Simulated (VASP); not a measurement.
# CdO (Monteponite) (Fm-3m) in VASP: a series of runs, part 2 of 2

VASP 6.6.1.

## 5. Relaxation of cell and atoms, PBE

Contents of INCAR:

```
SYSTEM = CdO
  ALGO = Fast
  EDIFF = 1E-6
  EDIFFG = -0.005
  ENCUT = 600
  GGA = PE
  IBRION = 2
  ISIF = 3
  ISMEAR = -1
  LASPH = .True.
  LCHARG = .False.
  LREAL = .False.
  LWAVE = .False.
  NELM = 100
  NSW = 40
  PREC = Accurate
  SIGMA = 0.05
```

Contents of KPOINTS:

```
k-points
0
Gamma
  10 10 10
  0 0 0
```

Contents of POSCAR:

```
CdO
1.0
    0.0000000000      2.3495000000      2.3495000000
    2.3495000000      0.0000000000      2.3495000000
    2.3495000000      2.3495000000      0.0000000000
Cd O
1 1
Direct
    0.0000000000      0.0000000000      0.0000000000
    0.5000000000      0.5000000000      0.5000000000
```

Potentials or basis: VASP PAW PBE potentials, release 54 (Cd, O).

On the command line:

```console
$ cat potpaw_PBE.54/Cd/POTCAR potpaw_PBE.54/O/POTCAR > POTCAR
$ mpirun -np 1 vasp_std > vasp.out
```

OUTCAR:

```text
SYSTEM = CdO
   EDIFF = 1E-6
   EDIFFG = -0.005
   ENCUT = 600
   GGA = PE
   IBRION = 2
   ISIF = 3
   ISMEAR = -1
   LASPH = .True.
   LREAL = .False.
   NELM = 100
   NSW = 40
   PREC = Accurate

 ion  position               nearest neighbor table
   1  0.000  0.000  0.000-   2 2.35   2 2.35   2 2.35   2 2.35   2 2.35   2 2.35
   2  0.500  0.500  0.500-   1 2.35   1 2.35   1 2.35   1 2.35   1 2.35   1 2.35

  LATTYP: Found a face centered cubic cell.
 ALAT       =     4.6990000000

  Lattice vectors:

 A1 = (   0.0000000000,   2.3495000000,   2.3495000000)
 A2 = (   2.3495000000,   0.0000000000,   2.3495000000)
 A3 = (   2.3495000000,   2.3495000000,   0.0000000000)

Analysis of symmetry for initial positions (statically):
=====================================================================
 Subroutine PRICEL returns:
 Original cell was already a primitive cell.

 Routine SETGRP: Setting up the symmetry group for a
 face centered cubic supercell.

 Subroutine GETGRP returns: Found 48 space group operations
 (whereof 48 operations were pure point group operations)
 out of a pool of 48 trial point group operations.

The static configuration has the point symmetry O_h .

Analysis of symmetry for dynamics (positions and initial velocities):
=====================================================================
 Subroutine PRICEL returns:
 Original cell was already a primitive cell.

 Routine SETGRP: Setting up the symmetry group for a
 face centered cubic supercell.

 Subroutine GETGRP returns: Found 48 space group operations
 (whereof 48 operations were pure point group operations)
 out of a pool of 48 trial point group operations.

The dynamic configuration has the point symmetry O_h .

 Subroutine INISYM returns: Found 48 space group operations
 (whereof 48 operations are pure point group operations),
 and found     1 'primitive' translations

----------------------------------------------------------------------------------------

                                     Primitive cell

  volume of cell :      25.9392

  direct lattice vectors                    reciprocal lattice vectors
     0.000000000  2.349500000  2.349500000    -0.212811236  0.212811236  0.212811236
     2.349500000  0.000000000  2.349500000     0.212811236 -0.212811236  0.212811236
     2.349500000  2.349500000  0.000000000     0.212811236  0.212811236 -0.212811236

  length of vectors
     3.322694765  3.322694765  3.322694765     0.368599874  0.368599874  0.368599874

  position of ions in fractional coordinates (direct lattice)
     0.000000000  0.000000000  0.000000000
     0.500000000  0.500000000  0.500000000

  ion indices of the primitive-cell ions
   primitive index   ion index
                 1           1
                 2           2

----------------------------------------------------------------------------------------

 KPOINTS: k-points

Automatic generation of k-mesh.
 Grid dimensions read from file:
 generate k-points for:   10   10   10

 Generating k-lattice:

  Cartesian coordinates                     Fractional coordinates (reciprocal lattice)
    -0.021281124  0.021281124  0.021281124     0.100000000  0.000000000  0.000000000
     0.021281124 -0.021281124  0.021281124     0.000000000  0.100000000  0.000000000
     0.021281124  0.021281124 -0.021281124     0.000000000  0.000000000  0.100000000

  Length of vectors
     0.036859987  0.036859987  0.036859987
[... 52 lines left out ...]
   ENCUT  =  600.0 eV  44.10 Ry    6.64 a.u.   6.64  6.64  6.64*2*pi/ulx,y,z
   NELM   =    100;   NELMIN=  2; NELMDL= -5     # of ELM steps
   EDIFF  = 0.1E-05   stopping-criterion for ELM
   LREAL  =      F    real-space projection
   EDIFFG = -.5E-02   stopping-criterion for IOM
   NSW    =     40    number of steps for IOM
   IBRION =      2    ionic relax: 0-MD 1-quasi-New 2-CG
   NFREE  =      1    steps in history (QN), initial steepest desc. (CG)
   ISIF   =      3    stress and relaxation
   ISYM   =      2    0-nonsym 1-usesym 2-fastsym
   POTIM  = 0.5000    time-step for ionic-motion
   TEBEG  =    0.0;   TEEND  =   0.0 temperature during run
   PSTRESS=    0.0 pullay stress
   NELECT =      18.0000    total number of electrons
   NUPDOWN=      -1.0000    fix difference up-down
   EMIN   =  10.00;   EMAX   =-10.00  energy-range for DOS
   EFERMI =   0.00;   METHOD = LEGACY
   ISMEAR =    -1;   SIGMA  =   0.05  broadening in eV -4-tet -1-fermi 0-gaus
   EFERMI_NEDOS =   21; number of points for ismear=-14 and -15
   IALGO  =     68    algorithm
   IMIX   =      4    mixing-type and parameters
     AMIX     =   0.40;   BMIX     =  1.00
     AMIX_MAG =   1.60;   BMIX_MAG =  1.00
  volume/ion in A,a.u.               =      12.97        87.52
  Fermi-wavevector in a.u.,A,eV,Ry     =   1.449373  2.738918 28.581522  2.100683
  Thomas-Fermi vector in A             =   2.567107
   LORBIT       =      0    0 simple, 1 ext, 2 COOP (PROOUT), +10 PAW based schemes
   GGA     = PE    functional components
   LHFCALC =     F    Hartree Fock is set to
   AEXX    =    0.0000 exact exchange contribution
   IVDW    =     0    specifies the selected vdW correction
   LEPSILON=     F    determine dielectric tensor
   LRPA    =     F    only Hartree local field effects (RPA)
 conjugate gradient relaxation of ions
 non-spin polarized calculation
 RMM-DIIS sequential band-by-band and
  energy-cutoff  :      600.00
  volume of cell :       25.94
 maximum number of plane-waves:       893
   NGX = 13   NGY = 13   NGZ = 13

--------------------------------------- Ionic step        1  -------------------------------------------

 number of electron      18.0000002 magnetization

 Free energy of the ion-electron system (eV)
  ---------------------------------------------------
  ext. energy  EPLUGINS =         0.00000000
  ---------------------------------------------------
  free energy    TOTEN  =        -7.69859990 eV

  energy without entropy =       -7.69806137  energy(sigma->0) =       -7.69833064

------------------------ aborting loop because EDIFF is reached ----------------------------------------

  FORCE on cell =-STRESS in cart. coord.  units (eV):
  Direction    XX          YY          ZZ          XY          YZ          ZX
  --------------------------------------------------------------------------------------
  -------------------------------------------------------------------------------------
  Total        1.1924889      1.1924889      1.1924889      0.0000000     -0.0000000      0.0000000
  in kB       73.6560753     73.6560753     73.6560753      0.0000000     -0.0000000      0.0000000
  external PRESSURE =      73.6560753 kB  Pullay stress =       0.0000000 kB
[... 59 lines left out ...]
--------------------------------------- Ionic step        3  -------------------------------------------

 number of electron      17.9999994 magnetization

 Free energy of the ion-electron system (eV)
  ---------------------------------------------------
  ext. energy  EPLUGINS =         0.00000000
  ---------------------------------------------------
  free energy    TOTEN  =        -7.72866760 eV

  energy without entropy =       -7.72811092  energy(sigma->0) =       -7.72838926

 E-fermi :   1.7350     XC(G=0): -11.4090

 val. band max:        1.5630561211   @ k =   0.5000   0.0000   0.0000
 cond. band min:       2.1017040470   @ k =   0.1000   0.0000   0.0000
 fundamental gap:      0.5386479259
 Fermi energy:         1.7349957260

 k-point     1 :       0.0000    0.0000    0.0000
  band No.  band energies     occupation
      1     -15.4373      2.00000
      2      -5.0584      2.00000
      3      -5.0584      2.00000
      4      -5.0584      2.00000
      5      -4.7847      2.00000
      6      -4.7847      2.00000
      7       0.4215      2.00000
      8       0.4215      2.00000
      9       0.4215      2.00000
     10       1.0398      2.00000
     11      16.4706      0.00000
     12      18.2394      0.00000
     13      18.2394      0.00000
[... 354 lines left out ...]
  band No.  band energies     occupation
      1     -14.9038      2.00000
      2      -5.3662      2.00000
      3      -5.0669      2.00000
      4      -4.7867      2.00000
      5      -4.6409      2.00000
      6      -4.5346      2.00000
      7      -1.7241      2.00000
      8      -0.1194      2.00000
      9      -0.0387      2.00000
     10       5.7942      0.00000
     11      10.1167      0.00000
     12      12.2515      0.00000
     13      14.4414      0.00000

 [... further k-points ...]

------------------------ aborting loop because EDIFF is reached ----------------------------------------

  FORCE on cell =-STRESS in cart. coord.  units (eV):
  Direction    XX          YY          ZZ          XY          YZ          ZX
  --------------------------------------------------------------------------------------
  -------------------------------------------------------------------------------------
  Total        0.0002900      0.0002900      0.0002900     -0.0000000      0.0000000      0.0000000
  in kB        0.0170090      0.0170090      0.0170090     -0.0000000      0.0000000      0.0000000
  external PRESSURE =       0.0170090 kB  Pullay stress =       0.0000000 kB
[... 17 lines left out ...]
  FREE ENERGIE OF THE ION-ELECTRON SYSTEM (eV)
  ---------------------------------------------------
  free  energy   TOTEN  =        -7.7286675950 eV

  energy  without entropy=       -7.7281109186  energy(sigma->0) =       -7.72838926

 reached required accuracy - stopping structural energy minimisation
```

CONTCAR:

```text
CdO
   1.00000000000000
     0.0000000000000000    2.3904126754172093    2.3904126754172093
     2.3904126754172093   -0.0000000000000000    2.3904126754172093
     2.3904126754172093    2.3904126754172093   -0.0000000000000000
  Cd              O
     1     1
Direct
     0.0000000000000000    0.0000000000000000    0.0000000000000000
     0.5000000000000000    0.5000000000000000    0.5000000000000000

  0.00000000E+00  0.00000000E+00  0.00000000E+00
  0.00000000E+00  0.00000000E+00  0.00000000E+00
```

It took 39 s on 1 thread of AMD EPYC 7R13 (Zen 3), shared host; peak memory 0.14 GiB.

Results:

| Quantity | Value |
| --- | --- |
| Free energy | -7.7287 eV |
| Relaxed volume | 13.66 Å³/atom |
| Relaxed cell | a = 3.381 Å, b = 3.381 Å, c = 3.381 Å, α = 60.00°, β = 60.00°, γ = 60.00° |
| Space group after relaxing (to 0.05 Å) | Fm-3m (No. 225) |
| Energy gained by relaxing | 15.0 meV/atom |
| Ionic steps | 3 |
| Pressure after relaxing | 0.0 GPa |
| Band gap on the k mesh | none (metal or under the smearing width) |

The path:
| step | energy change (eV) | largest force (eV/Å) | pressure (GPa) | volume (Å³) |
| --- | --- | --- | --- | --- |
| 1 | 0.0000 | 0.0000 | 7.37 | 25.94 |
| 2 | -0.0186 | 0.0000 | -3.84 | 28.24 |
| 3 | -0.0301 | 0.0000 | 0.00 | 27.32 |

Final structure:
```
CELL_PARAMETERS angstrom
0.00000 2.39041 2.39041
2.39041 0.00000 2.39041
2.39041 2.39041 0.00000
ATOMIC_POSITIONS crystal
Cd 0.00000 0.00000 0.00000
O 0.50000 0.50000 0.50000
```

Levels at points of the mesh, in eV from the Fermi level:
| k point | band 6 | band 7 | band 8 | band 9 | band 10 | band 11 | band 12 | band 13 |
| --- | --- | --- | --- | --- | --- | --- | --- | --- |
| (0.00, 0.00, 0.00) | -6.52 | -1.31 | -1.31 | -1.31 | -0.70 | 14.74 | 16.50 | 16.50 |
| (0.50, 0.00, 0.00) | -6.30 | -3.85 | -0.17 | -0.17 | 4.25 | 6.78 | 11.52 | 11.52 |
| (0.50, 0.50, 0.00) | -5.93 | -4.14 | -2.23 | -2.23 | 3.50 | 8.16 | 10.86 | 12.75 |

Caveat: this crystal is a semiconductor, whose small gap the functional closes, so the metal is an error of the method. PBE usually gives volumes a little too large and moduli too small.

## 6. Relaxation of cell and atoms, PBE

Contents of INCAR:

```
PREC = Accurate ; ENCUT = 580
EDIFF = 1E-6 ; ISMEAR = -1
SIGMA = 0.05 ; LREAL = False
LASPH = True ; NELM = 60
ALGO = Normal ; ISIF = 3
LWAVE = False ; LCHARG = False
GGA = PE ; IBRION = 2
NSW = 60 ; EDIFFG = -0.01
```

Contents of KPOINTS:

```
regular mesh
0
Gamma
  10 10 10
```

POSCAR is that of step 5.

Potentials or basis: VASP PAW PBE potentials, release 54 (Cd, O).

On the command line:

```console
$ cat potpaw_PBE.54/Cd/POTCAR potpaw_PBE.54/O/POTCAR > POTCAR
$ mpirun -np 1 vasp_std > vasp.out
```

Run time: 34 s. Hardware: 1 thread of AMD EPYC 7R13 (Zen 3), shared host; peak memory 0.15 GiB.

The run converged. Its results:

```yaml
Free_energy: -7.7287 eV
Relaxed_volume: 13.67 Å³/atom
Relaxed_cell: a = 3.381 Å, b = 3.381 Å, c = 3.381 Å, α = 60.00°, β = 60.00°, γ = 60.00°
Space_group_after_relaxing_to_0.05_Å: Fm-3m (No. 225)
Energy_gained_by_relaxing: 15.3 meV/atom
Ionic_steps: 3
Pressure_after_relaxing: 0.0 GPa
Band_gap_on_the_k_mesh: none (metal or under the smearing width)
```

Step by step:
```csv
step,energy change (eV),largest force (eV/Å),pressure (GPa),volume (Å³)
1,0.0000,0.0000,7.44,25.94
2,-0.0189,0.0000,-3.89,28.27
3,-0.0306,0.0000,-0.01,27.33
```

Final structure:
```
CELL_PARAMETERS angstrom
0.00000 2.39081 2.39081
2.39081 0.00000 2.39081
2.39081 2.39081 0.00000
ATOMIC_POSITIONS crystal
Cd 0.00000 0.00000 0.00000
O 0.50000 0.50000 0.50000
```

Levels at points of the mesh, in eV from the Fermi level:
```
           k point  band 7  band 8  band 9  band 10  band 11  band 12
(0.00, 0.00, 0.00)   -1.31   -1.31   -1.31    -0.70    14.73    16.50
(0.50, 0.00, 0.00)   -3.85   -0.17   -0.17     4.25     6.78    11.51
(0.50, 0.50, 0.00)   -4.13   -2.23   -2.23     3.50     8.16    10.86
```

Caveat: this crystal is a semiconductor, whose small gap the functional closes, so the metal is an error of the method.

## 7. The reference run

An earlier run on the cell as given: functional PBE; potentials or basis VASP PAW PBE potentials, release 64 (Cd, O); cutoff 520 eV; k mesh 10 × 10 × 10; occupations fermi-dirac, width 0.05 eV; no spin polarisation.

- Pressure: 7.6 GPa
- Band gap on the k mesh: none (metal or under the smearing width)

## 8. The runs side by side

```tsv
task	potentials or basis	cell	cutoff (eV)	smearing	gap on the mesh (eV)	pressure (GPa)	relaxed volume (Å³/atom)
single point	VASP PAW PBE potentials, release 64 (Cd, O)	as given	520	gaussian 0.029 eV	none	7.6	-
relaxation of cell and atoms	VASP PAW PBE potentials, release 64 (Cd, O_h)	relaxed	980	fermi-dirac 0.05 eV	none	0.0	13.67
relaxation of cell and atoms	VASP PAW PBE potentials, release 64 (Cd, O_s)	relaxed	480	fermi-dirac 0.05 eV	none	0.0	13.65
relaxation of cell and atoms	VASP PAW PBE potentials, release 54 (Cd, O)	relaxed	600	fermi-dirac 0.05 eV	none	0.0	13.66
relaxation of cell and atoms	VASP PAW PBE potentials, release 54 (Cd, O)	relaxed	580	fermi-dirac 0.05 eV	none	0.0	13.67
single point	VASP PAW PBE potentials, release 64 (Cd, O)	as given	520	fermi-dirac 0.05 eV	none	7.6	-
```

Alike in all rows: level PBE; no spin polarisation; k mesh 10 × 10 × 10.

Caveats: this crystal is a semiconductor, whose small gap the functional closes, so the metal is an error of the method.

Total energies depend on the potentials used, so only differences within one code and one set of settings carry meaning.
